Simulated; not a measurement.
# Hf (P6/mmm): notebook

Runs on Hf. Level: LDA. Tasks: single point, equation of state.

Program: an electronic-structure code. These are calculated values, not measurements. Logs are shortened: lines on timing, memory, paths and dates and some standing lists are left out, and cuts for length are marked.

## (1) The crystal as given

It takes space group P6/mmm (No. 191, hexagonal). The conventional cell has a = 4.962 Å, b = 4.962 Å, c = 3.086 Å, α = 90.00°, β = 90.00°, γ = 120.00°. Hf (site symmetry 6/mmm) is surrounded by 14 Hf at 3.09 to 3.25 Å. Hf (site symmetry -6m2) is surrounded by 11 Hf at 2.87 to 3.25 Å.

This isn't the form of Hf at room conditions, which is hcp.

## (2) Single point, LDA, 20.62 Å³/atom (volume scaled by 0.94)

Input file input.yaml:

```yaml
crystal:
  lattice:
    - [4.8610290882, 0.0, 0.0]
    - [-2.4305145441, 4.2097746788, 0.0]
    - [0.0, 0.0, 3.0232302404]
  atoms:
    - { symbol: Hf, position: [0.0, 0.0, 0.0] }
    - { symbol: Hf, position: [0.3333333333, 0.6666666667, 0.5] }
    - { symbol: Hf, position: [0.6666666667, 0.3333333333, 0.5] }
kpoints:
  mp_grid: { grid: [6, 6, 9] }
scf:
  occupations: { method: fermi_dirac, width: 0.05 }
hamiltonian:
  xc: lda
  pseudopotentials: { kind: all_electron, lapw: { basis_error: 0.002 } }
output:
  forces: true
  stress: true
  eigenvalues: true
```

Potentials or basis: all-electron LAPW, scalar-relativistic.

The run is started by

```bash
$ dft run input.yaml --threads 2 --pin off --max-ram 8192MiB --backend cpu --events-out ev --progress --plain --runs-dir out
```

The log of the run:

```text
Warning: RAYON_NUM_THREADS=2 ignored (pool sized by the plan → 2); use --threads N
LAPW: plane waves up to 8.279 Å⁻¹, error target 2.0e-3 eV per atom; small_component_spin mean_spin; Hf in spheres of 1.403 Å, 42 of its electrons in bands, Dirac shells [] (how accurate: hamiltonian.pseudopotentials.lapw.basis_error, Limitations)
Engine: dft, aarch64-unknown-linux-gnu
Pseudopotentials: kind: all_electron
Pseudopotential: Hf, LAPW, valence charge 42, lapw/all_electron/scalar/gaussian/Hf, Koelling and Harmon's equation, gaussian nucleus
Functional definition: SPW92
  exchange = slater_x
  correlation = pw_c
Crystal: 3 atoms, lattice volume = 61.867 Å³
Basis set: ecut = 261.13138941093973 eV, 607 PW (Γ), exchange–correlation at level 2
Bands: 76, of which v1, the nominal top of the filled ones, is band 63 counted from 1 (62 counted from 0)
Symmetry: 24 space group operations
Space group: P6/mmm (ITA 191), of the structure as read, at distance tolerance 4.0e-5 Å
k-points: 35 of 324
Non-local potential: Hf, projectors of the file, none
Initial density: superposition of atomic densities (chi_scale 0.1, normalization cell)
Initial wavefunctions: plane waves of lowest kinetic energy (no species holds an atomic orbital)
Functional: x = slater, c = lda
iter 1 solved again at ethr=4.09e-4 eV; its pass at ethr=1.00e-1 eV (dr2=5.15e-1 eV) is discarded
SCF iter   1: F=—  HF=-1230018.112478 eV  |F-HF|=—  |Δ(HF+E_count)|=         —  Δρ=2.68e-2  dr2=5.15e-1  ethr=4.09e-4  ⟨swp⟩=2.4  Hψ=15852  notcnv=0
preconditioner: auto → Kerker (q_TF=auto, 3.072 Å⁻¹)  [metal: Δε(μ)=0.014 eV  Ē_g=18.526 eV  σ=0.050 eV  W_gap=0.07  n_scr=32 (ndim 8)  ℏωp=40.1 eV  f_vac=0.000  D(μ)=3.12/eV (n_scr^D=32)]
SCF iter   2: F=—  HF=-1230017.788406 eV  |F-HF|=—  |Δ(HF+E_count)|=   3.24e-1  Δρ=1.58e-2  dr2=1.83e-1  ethr=4.09e-4  ⟨swp⟩=2.0  Hψ=8396  notcnv=0
SCF iter   3: F=—  HF=-1230017.726981 eV  |F-HF|=—  |Δ(HF+E_count)|=   6.14e-2  Δρ=1.20e-2  dr2=1.08e-1  ethr=1.45e-4  ⟨swp⟩=2.0  Hψ=7970  notcnv=0
SCF iter   4: F=—  HF=-1230017.689762 eV  |F-HF|=—  |Δ(HF+E_count)|=   3.72e-2  Δρ=6.37e-3  dr2=3.34e-2  ethr=8.57e-5  ⟨swp⟩=2.0  Hψ=7632  notcnv=0
iter 5 solved again at ethr=2.53e-6 eV; its pass at ethr=2.65e-5 eV (dr2=3.18e-3 eV) is discarded
SCF iter   5: F=—  HF=-1230017.687362 eV  |F-HF|=—  |Δ(HF+E_count)|=   2.40e-3  Δρ=1.90e-3  dr2=3.18e-3  ethr=2.53e-6  ⟨swp⟩=2.0  Hψ=13428  notcnv=0
SCF iter   6: F=—  HF=-1230017.687609 eV  |F-HF|=—  |Δ(HF+E_count)|=   2.47e-4  Δρ=9.34e-4  dr2=1.22e-3  ethr=2.52e-6  ⟨swp⟩=2.0  Hψ=7972  notcnv=0
SCF iter   7: F=—  HF=-1230017.687225 eV  |F-HF|=—  |Δ(HF+E_count)|=   3.84e-4  Δρ=4.97e-4  dr2=1.74e-4  ethr=9.67e-7  ⟨swp⟩=2.0  Hψ=7954  notcnv=0
SCF iter   8: F=—  HF=-1230017.687203 eV  |F-HF|=—  |Δ(HF+E_count)|=   2.23e-5  Δρ=2.56e-4  dr2=5.56e-5  ethr=1.38e-7  ⟨swp⟩=2.0  Hψ=7975  notcnv=0
SCF iter   9: F=—  HF=-1230017.687196 eV  |F-HF|=—  |Δ(HF+E_count)|=   6.85e-6  Δρ=5.05e-5  dr2=2.37e-6  ethr=4.42e-8  ⟨swp⟩=2.0  Hψ=7974  notcnv=0
SCF iter  10: F=—  HF=-1230017.687196 eV  |F-HF|=—  |Δ(HF+E_count)|=   4.70e-7  Δρ=1.58e-5  dr2=2.73e-7  ethr=1.88e-9  ⟨swp⟩=2.0  Hψ=7974  notcnv=0
SCF iter  11: F=-1230017.687195 eV  HF=-1230017.687195 eV  |F-HF|=6.98e-9  |Δ(HF+E_count)|=   3.82e-8  Δρ=3.78e-6  dr2=1.03e-8  ethr=2.17e-10  ⟨swp⟩=2.1  Hψ=7976  notcnv=0
SCF 1 converged in 11 iterations: F = -1230017.687195 eV  dr2 = 1.03e-8
SCF converged after 11 iterations
Free energy (F): -1230017.687195 eV
Harris-Foulkes:  -1230017.687195 eV  (|F-HF|=6.98e-9)
Internal energy: -1230017.663384 eV  (E = F + TS)
E sigma→0 (E₀):  -1230017.675290 eV
Entropy (-TS):   -0.023811 eV (-7.937 meV/atom)
Fermi energy:    21.546891 eV
--- Per-component energies (eV) ---
  E_band       = -11425.471729
  E_kinetic    = 1368262.952413
  E_xc         = -24508.826980
  E_electrostatic = -2573771.788817  (all electrons and nuclei)
  E_smearing   = -0.023811  (= −TS)
  E_closure    = 0.000000  (closes the sum)
  E_atoms      = -1229993.327872  (free atoms, spherical and without spin; not in F)
  Σ components = -1230017.687195   (vs F -1230017.687195, Δ=0.00e0)
  Basis errors (estimates in eV, not in F): energy 6.5e-4 per atom: plane waves 5.7e-4 (3.1e-4 summed), levels above the bands 1.2e-86, relativity 1.4e-8, radial functions 7.6e-5, core shells 5.2e-8; eigenvalues (radial functions only) 1.4e-6; not estimated: angular momenta, meshes, grids; target (lapw.basis_error) 2.0e-3; muffin-tin radii Hf 1.403 Å
--- Forces (eV/Å), atoms counted from 1 ---
  atom   1  Hf     0.00000000     0.00000000     0.00000000
  atom   2  Hf    -0.00000000     0.00000000     0.00000000
  atom   3  Hf     0.00000000    -0.00000000     0.00000000
  max |Σ_I F_I| component: 1.85e-17 eV/Å
--- Stress (GPa, compression-positive) ---
       -0.228165       0.000000       0.000000
       -0.000000      -0.228165       0.000000
        0.000000       0.000000       0.864947
  P = ⅓ Tr σ = 0.1362 GPa (1.362 kbar)
--- Band table (eV; the first three rows and the last of 35) ---
  k-point 0: bands = ["-350.8967", "-350.8967", "-350.8473", "-350.5798", "-350.5798", "-350.5798", "-350.5798", "-350.5786", "-350.5786", "-179.2873", "-179.2873", "-179.2449", "-179.2449", "-179.2401", "-178.9593", "-178.9593", "-178.9593", "-178.9593", "-178.9541", "-178.9541", "-178.9541", "-178.9541", "-178.9493", "-178.9492", "-40.1795", "-39.9154", "-39.7810", "-9.0437", "-9.0437", "-9.0085", "-9.0085", "-8.5295", "-8.2531", "-8.1418", "-8.0983", "-8.0983", "9.7847", "9.7888", "9.8273", "9.8273", "9.8402", "9.8402", "9.8819", "10.0673", "10.0847", "10.0916", "10.0916", "10.1319", "10.1319", "10.1377", "10.1377", "10.1470", "10.1486", "10.1486", "10.1942", "10.1985", "10.1986", "14.1549", "18.7926", "20.8876", "20.9535", "20.9535", "21.0024", "21.0024", "22.6262", "23.7033", "23.7033", "24.4889", "24.4889", "24.5345", "24.5345", "28.7208", "28.7208", "29.3262", "31.2330", "32.5681"]
  k-point 1: bands = ["-350.8967", "-350.8967", "-350.8473", "-350.5798", "-350.5798", "-350.5798", "-350.5798", "-350.5786", "-350.5786", "-179.2873", "-179.2873", "-179.2449", "-179.2449", "-179.2401", "-178.9593", "-178.9593", "-178.9593", "-178.9593", "-178.9541", "-178.9541", "-178.9541", "-178.9541", "-178.9493", "-178.9492", "-40.1745", "-39.9116", "-39.7768", "-9.0333", "-9.0333", "-8.9899", "-8.9899", "-8.6034", "-8.3455", "-8.2181", "-8.1019", "-8.1019", "9.7854", "9.7894", "9.8324", "9.8324", "9.8387", "9.8387", "9.8730", "10.0679", "10.0847", "10.0968", "10.0968", "10.1302", "10.1302", "10.1379", "10.1412", "10.1412", "10.1479", "10.1479", "10.1850", "10.1984", "10.1987", "14.4772", "19.1630", "20.6341", "20.6341", "20.8080", "20.8080", "21.4325", "22.9881", "23.5549", "23.5549", "24.3098", "24.3098", "24.9422", "24.9422", "28.4090", "28.4090", "28.9013", "31.2970", "32.5252"]
  k-point 2: bands = ["-350.8967", "-350.8967", "-350.8473", "-350.5798", "-350.5798", "-350.5798", "-350.5798", "-350.5786", "-350.5786", "-179.2873", "-179.2873", "-179.2449", "-179.2449", "-179.2401", "-178.9593", "-178.9593", "-178.9593", "-178.9593", "-178.9541", "-178.9541", "-178.9541", "-178.9541", "-178.9492", "-178.9492", "-40.1617", "-39.9020", "-39.7659", "-9.0070", "-9.0070", "-8.9412", "-8.9412", "-8.7844", "-8.5758", "-8.4074", "-8.1123", "-8.1123", "9.7872", "9.7909", "9.8351", "9.8351", "9.8458", "9.8458", "9.8526", "10.0696", "10.0846", "10.1099", "10.1099", "10.1165", "10.1262", "10.1262", "10.1423", "10.1423", "10.1544", "10.1544", "10.1641", "10.1983", "10.1988", "15.3656", "19.9119", "19.9119", "19.9966", "20.3333", "20.3333", "23.0008", "23.5055", "23.5055", "23.8558", "23.8558", "24.0711", "25.6547", "25.6547", "28.0373", "28.0373", "28.1176", "31.4432", "32.2324"]
  k-point 34: bands = ["-350.8967", "-350.8967", "-350.8473", "-350.5798", "-350.5798", "-350.5798", "-350.5798", "-350.5786", "-350.5786", "-179.2873", "-179.2873", "-179.2449", "-179.2449", "-179.2401", "-178.9593", "-178.9593", "-178.9593", "-178.9593", "-178.9541", "-178.9541", "-178.9541", "-178.9541", "-178.9492", "-178.9492", "-40.1372", "-39.8152", "-39.8152", "-9.3407", "-9.0575", "-9.0575", "-8.8004", "-8.6714", "-8.6714", "-8.5475", "-8.5475", "-8.0218", "9.7869", "9.7893", "9.8219", "9.8231", "9.8231", "9.8722", "9.8722", "10.0924", "10.0924", "10.0948", "10.1207", "10.1207", "10.1340", "10.1361", "10.1361", "10.1396", "10.1396", "10.1615", "10.1756", "10.1756", "10.1823", "17.9293", "19.4318", "19.4318", "20.3260", "20.3875", "20.3875", "22.0105", "22.0105", "22.9813", "22.9813", "24.8302", "24.9766", "26.5079", "28.4469", "28.4469", "28.6959", "29.4270", "29.4270", "30.4176"]
```

Wall time 20 s (2 threads of Arm Neoverse V2, shared host); peak memory 0.46 GiB.

Results:

```
Free energy            : -1230017.6872 eV
Pressure               : 0.1 GPa
Band gap on the k mesh : none (metal or under the smearing width)
```

## (3) Single point, LDA, 21.06 Å³/atom (volume scaled by 0.96)

Changes to input.yaml since step 2:

```diff
@@ -2,5 +2,5 @@
   lattice:
-    - [4.8610290882, 0.0, 0.0]
-    - [-2.4305145441, 4.2097746788, 0.0]
-    - [0.0, 0.0, 3.0232302404]
+    - [4.8952628153, 0.0, 0.0]
+    - [-2.4476314076, 4.2394219562, 0.0]
+    - [0.0, 0.0, 3.0445212957]
   atoms:
```

Potentials or basis: all-electron LAPW, scalar-relativistic.

The run is started by

```bash
$ dft run input.yaml --threads 2 --pin off --max-ram 8192MiB --backend cpu --events-out ev --progress --plain --runs-dir out
```

It took 20 s on 2 threads of Arm Neoverse V2, shared host; peak memory 0.45 GiB.

The run converged. Its results:

- Free energy: -1230017.6780 eV
- Pressure: -2.3 GPa
- Band gap on the k mesh: none (metal or under the smearing width)

## (4) Single point, LDA, 21.50 Å³/atom (volume scaled by 0.98)

Changes to input.yaml since step 3:

```diff
@@ -2,5 +2,5 @@
   lattice:
-    - [4.8952628153, 0.0, 0.0]
-    - [-2.4476314076, 4.2394219562, 0.0]
-    - [0.0, 0.0, 3.0445212957]
+    - [4.9290243154, 0.0, 0.0]
+    - [-2.4645121577, 4.2686602729, 0.0]
+    - [0.0, 0.0, 3.0655186578]
   atoms:
```

The run is started by

```bash
$ dft run input.yaml --threads 2 --pin off --max-ram 8192MiB --backend cpu --events-out ev --progress --plain --runs-dir out
```

Run time: 17 s. Hardware: 2 threads of Arm Neoverse V2, shared host; peak memory 0.42 GiB.

It converged, with:

```
Free energy            : -1230017.6493 eV
Pressure               : -4.6 GPa
Band gap on the k mesh : none (metal or under the smearing width)
```

## (5) Single point, LDA, 21.94 Å³/atom

Changes to input.yaml since step 4:

```diff
@@ -2,5 +2,5 @@
   lattice:
-    - [4.9290243154, 0.0, 0.0]
-    - [-2.4645121577, 4.2686602729, 0.0]
-    - [0.0, 0.0, 3.0655186578]
+    - [4.962329544, 0.0, 0.0]
+    - [-2.481164772, 4.297503447, 0.0]
+    - [0.0, 0.0, 3.08623225]
   atoms:
```

The run is started by

```bash
$ dft run input.yaml --threads 2 --pin off --max-ram 8192MiB --backend cpu --events-out ev --progress --plain --runs-dir out
```

Wall time 17 s (2 threads of Arm Neoverse V2, shared host); peak memory 0.42 GiB.

The run converged. Its results:

```
Free energy            : -1230017.6032 eV
Pressure               : -6.6 GPa
Band gap on the k mesh : none (metal or under the smearing width)
```

## (6) Single point, LDA, 22.38 Å³/atom (volume scaled by 1.02)

Changes to input.yaml since step 5:

```diff
@@ -2,5 +2,5 @@
   lattice:
-    - [4.962329544, 0.0, 0.0]
-    - [-2.481164772, 4.297503447, 0.0]
-    - [0.0, 0.0, 3.08623225]
+    - [4.9951936113, 0.0, 0.0]
+    - [-2.4975968057, 4.3259645642, 0.0]
+    - [0.0, 0.0, 3.1066714698]
   atoms:
```

Potentials or basis: all-electron LAPW, scalar-relativistic.

The run is started by

```bash
$ dft run input.yaml --threads 2 --pin off --max-ram 8192MiB --backend cpu --events-out ev --progress --plain --runs-dir out
```

It took 17 s on 2 threads of Arm Neoverse V2, shared host; peak memory 0.42 GiB.

Results (log left out):

```
Free energy            : -1230017.5409 eV
Pressure               : -8.5 GPa
Band gap on the k mesh : none (metal or under the smearing width)
```

## (7) Single point, LDA, 22.82 Å³/atom (volume scaled by 1.04)

Changes to input.yaml since step 6:

```diff
@@ -2,5 +2,5 @@
   lattice:
-    - [4.9951936113, 0.0, 0.0]
-    - [-2.4975968057, 4.3259645642, 0.0]
-    - [0.0, 0.0, 3.1066714698]
+    - [5.0276308424, 0.0, 0.0]
+    - [-2.5138154212, 4.3540560303, 0.0]
+    - [0.0, 0.0, 3.1268452265]
   atoms:
```

The run is started by

```bash
$ dft run input.yaml --threads 2 --pin off --max-ram 8192MiB --backend cpu --events-out ev --progress --plain --runs-dir out
```

Run time: 17 s. Hardware: 2 threads of Arm Neoverse V2, shared host; peak memory 0.42 GiB.

The run converged. Its results:

| Item | Value |
| --- | --- |
| Free energy | -1230017.4641 eV |
| Pressure | -10.2 GPa |
| Band gap on the k mesh | none (metal or under the smearing width) |

## (8) Single point, LDA, 23.25 Å³/atom (volume scaled by 1.06)

Changes to input.yaml since step 7:

```diff
@@ -2,5 +2,5 @@
   lattice:
-    - [5.0276308424, 0.0, 0.0]
-    - [-2.5138154212, 4.3540560303, 0.0]
-    - [0.0, 0.0, 3.1268452265]
+    - [5.0596548321, 0.0, 0.0]
+    - [-2.5298274161, 4.381789619, 0.0]
+    - [0.0, 0.0, 3.1467619751]
   atoms:
```

The run is started by

```bash
$ dft run input.yaml --threads 2 --pin off --max-ram 8192MiB --backend cpu --events-out ev --progress --plain --runs-dir out
```

Run time: 17 s. Hardware: 2 threads of Arm Neoverse V2, shared host; peak memory 0.42 GiB.

The run converged. Its results:

* Free energy: -1230017.3741 eV
* Pressure: -11.7 GPa
* Band gap on the k mesh: none (metal or under the smearing width)

## (9) Equation of state, LDA

Potentials or basis: all-electron LAPW, scalar-relativistic.

This step only gathers the single runs of the series.

Results:

```yaml
Equilibrium_volume: "20.64 Å³/atom (rough: see the caveat)"
Bulk_modulus_at_fixed_shape_and_positions: 121 GPa (rough)
```

Energy against volume, from the lowest point:
```
volume (Å³/atom)  energy (meV/atom)
          20.622               0.00
          21.061               3.08
          21.500              12.62
          21.939              28.01
          22.377              48.75
          22.816              74.36
          23.255             104.37
```

Caveat: the minimum lies near or beyond the end of the volumes run; the cell was scaled at fixed shape and fractional positions, which overstates the stiffness of a crystal with free parameters, most of all of layers and chains.
